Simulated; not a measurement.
Bi₂S₂O (P4/nmm) from a database of computed structures: a relaxation of cell and atoms in a plane-wave code (r2SCAN+rVV10). The starting cell comes from a relaxation with PBEsol.

The input:
```yaml
crystal:
  lattice:
    - [3.9337882568, 0.0, 0.0]
    - [0.0, 3.9337882568, 0.0]
    - [0.0, 0.0, 13.8632411655]
  atoms:
    - { symbol: Bi, position: [0.0, 0.5, 0.86802336] }
    - { symbol: Bi, position: [0.5, 0.0, 0.13197664] }
    - { symbol: Bi, position: [0.5, 0.0, 0.5908681101] }
    - { symbol: Bi, position: [0.0, 0.5, 0.4091318899] }
    - { symbol: S, position: [0.5, 0.0, 0.8959669844] }
    - { symbol: S, position: [0.0, 0.5, 0.1040330156] }
    - { symbol: S, position: [0.0, 0.5, 0.6867007274] }
    - { symbol: S, position: [0.5, 0.0, 0.3132992726] }
    - { symbol: O, position: [0.0, 0.0, 0.5] }
    - { symbol: O, position: [0.5, 0.5, 0.5] }
kpoints:
  mp_grid: { grid: [6, 6, 2] }
hamiltonian:
  xc: r2scan
  dispersion: rvv10
scf:
  occupations: { method: fermi_dirac, width: 0.03 }
relax:
  f_tol: 0.01
  cell: {}
  max_steps: 120
output:
  write_density: true
  write_potential: true
  elf: true
  volumetric_format: npy
```

Command: `dft run input.yaml --threads 4 --pin off --max-ram 4608MiB --backend cpu --events-out ev --progress --plain --runs-dir out`. It took 110 s on 4 threads of Arm Neoverse V1, with other jobs on the host; peak host memory 1.4 GiB.

Abridged output:
```
Pseudopotential: Bi, paw, valence charge 15, recommended cutoff 500 eV (meta_gga)
Pseudopotential: S, paw, valence charge 6, recommended cutoff 500 eV (meta_gga)
Pseudopotential: O, paw, valence charge 6, recommended cutoff 500 eV (meta_gga)
Functional definition: r2SCAN+rVV10
Crystal: 10 atoms, lattice volume = 214.529 Å³
Basis set: ecut = 500 eV, 5403 PW (Γ)
Bands: 58, of which v1, the nominal top of the filled ones, is band 48 counted from 1 (47 counted from 0)
Symmetry: 16 space group operations
Space group: P4/nmm (ITA 129)
k-points: 20 of 72
rVV10 density: all electrons in the spheres
SCF 1 converged in 8 iterations: F = -54391.027295 eV  dr2 = 5.75e-8
relax step 1: F+E_penalty+E_count = -54391.02729504 eV  max|allowed force component| = 1.652e-1 eV/Å  Δτ_max = 0.0000 Å  P = +0.594 GPa  Ω = 214.529 Å³
SCF 2 converged in 8 iterations: F = -54390.965153 eV  dr2 = 6.14e-8
relax step 2: F+E_penalty+E_count = -54390.96515348 eV  max|allowed force component| = 5.489e-1 eV/Å  Δτ_max = 0.0717 Å  P = -1.321 GPa  Ω = 222.816 Å³  (rejected)
SCF 3 converged in 11 iterations: F = -54391.038259 eV  dr2 = 1.20e-11
relax step 3: F+E_penalty+E_count = -54391.03825882 eV  max|allowed force component| = 3.927e-2 eV/Å  Δτ_max = 0.0345 Å  P = -0.089 GPa  Ω = 217.060 Å³
SCF 4 converged in 7 iterations: F = -54391.038119 eV  dr2 = 7.91e-9
relax step 4: F+E_penalty+E_count = -54391.03811856 eV  max|allowed force component| = 7.030e-2 eV/Å  Δτ_max = 0.0044 Å  P = +0.084 GPa  Ω = 216.716 Å³  (rejected)
SCF 5 converged in 8 iterations: F = -54391.038587 eV  dr2 = 9.35e-11
relax step 5: F+E_penalty+E_count = -54391.03858747 eV  max|allowed force component| = 9.659e-3 eV/Å  Δτ_max = 0.0022 Å  P = -0.027 GPa  Ω = 216.908 Å³
SCF 6 converged in 5 iterations: F = -54391.039172 eV  dr2 = 4.89e-11
relax step 6: F+E_penalty+E_count = -54391.03917181 eV  max|allowed force component| = 9.647e-3 eV/Å  Δτ_max = 0.0000 Å  P = -0.026 GPa  Ω = 216.908 Å³  (SCF on a basis re-selected at this cell)
SCF converged after 5 iterations
Free energy (F): -54391.039172 eV
Fermi energy:    9.176517 eV
--- Forces (eV/Å), atoms counted from 1 ---
  atom   1  Bi      0.00000      0.00000    -0.00465
  atom   2  Bi      0.00000      0.00000      0.00465
  atom   3  Bi      0.00000      0.00000      0.00715
  atom   4  Bi      0.00000      0.00000    -0.00715
  atom   5  S       0.00000      0.00000    -0.00965
  atom   6  S       0.00000      0.00000      0.00965
  atom   7  S       0.00000      0.00000      0.00247
  atom   8  S       0.00000      0.00000    -0.00247
  atom   9  O       0.00000      0.00000      0.00000
  atom  10  O       0.00000      0.00000      0.00000
--- Stress (GPa, compression-positive) ---
       -0.036971       0.000000       0.000000
        0.000000      -0.036971       0.000000
        0.000000       0.000000      -0.005245
  P = ⅓ Tr σ = -0.0264 GPa (-0.264 kbar)
--- Relaxed structure (5 steps of the walk, 3 accepted, 1 SCFs on fresh bases) ---
  F+E_penalty+E_count = -54391.03917181 eV   max|allowed force component| = 9.647e-3 eV/Å
  cell:  # Å, volume = 216.9083 Å³
    - [3.948855, 0.000000, 0.000000]
    - [0.000000, 3.948855, 0.000000]
    - [0.000000, 0.000000, 13.910218]
  atoms:
    - { symbol: Bi, position: [0.000000, 0.500000, 0.867043] }
    - { symbol: Bi, position: [0.500000, 0.000000, 0.132957] }
    - { symbol: Bi, position: [0.500000, 0.000000, 0.589765] }
    - { symbol: Bi, position: [0.000000, 0.500000, 0.410235] }
    - { symbol: S, position: [0.500000, 0.000000, 0.893335] }
    - { symbol: S, position: [0.000000, 0.500000, 0.106665] }
    - { symbol: S, position: [0.000000, 0.500000, 0.687067] }
    - { symbol: S, position: [0.500000, 0.000000, 0.312933] }
    - { symbol: O, position: [0.000000, 0.000000, 0.500000] }
    - { symbol: O, position: [0.500000, 0.500000, 0.500000] }
```

Planar averages along the third cell vector, from rho_z.tsv and v_z.tsv (valence density with its augmentation; electrostatic potential energy of an electron, of which only differences have a meaning):
```
z (Å)  ρ (e/Å³)  v_es (eV)
 0.00     0.059      12.74
 0.58     0.147      10.54
 1.16     0.479       0.35
 1.85     0.971      -8.04
 2.43     0.414       3.18
 3.01     0.108      11.20
 3.59     0.160      11.35
 4.17     0.265       6.89
 4.75     0.339       4.88
 5.45     0.691      -1.20
 6.03     0.659      -0.03
 6.61     0.695       3.55
 7.19     0.824       2.98
 7.77     0.591       1.61
 8.35     0.746      -2.02
 9.04     0.359       4.50
 9.62     0.276       6.44
10.20     0.187      10.38
10.78     0.103      11.79
11.36     0.292       5.63
11.94     0.928      -6.87
12.64     0.586      -2.17
13.21     0.193       9.22
13.79     0.062      12.67
```

In 5 steps the volume changed by +1.1 %; between the first SCF and the last, each on a basis chosen for its cell, the energy fell by 1.2 meV an atom. At the end: space group P4/nmm (No. 129), tetragonal; conventional cell a = 3.949 Å, c = 13.910 Å, 21.69 Å³ an atom. Bi has 6 S at 2.50–3.33 Å; Bi has 4 O at 2.34 Å and 4 S at 3.10 Å; S has 5 Bi at 2.82–3.33 Å; S has 5 Bi at 2.50–3.10 Å; O has 4 Bi at 2.34 Å.

Calculated for a static, non-magnetic cell.
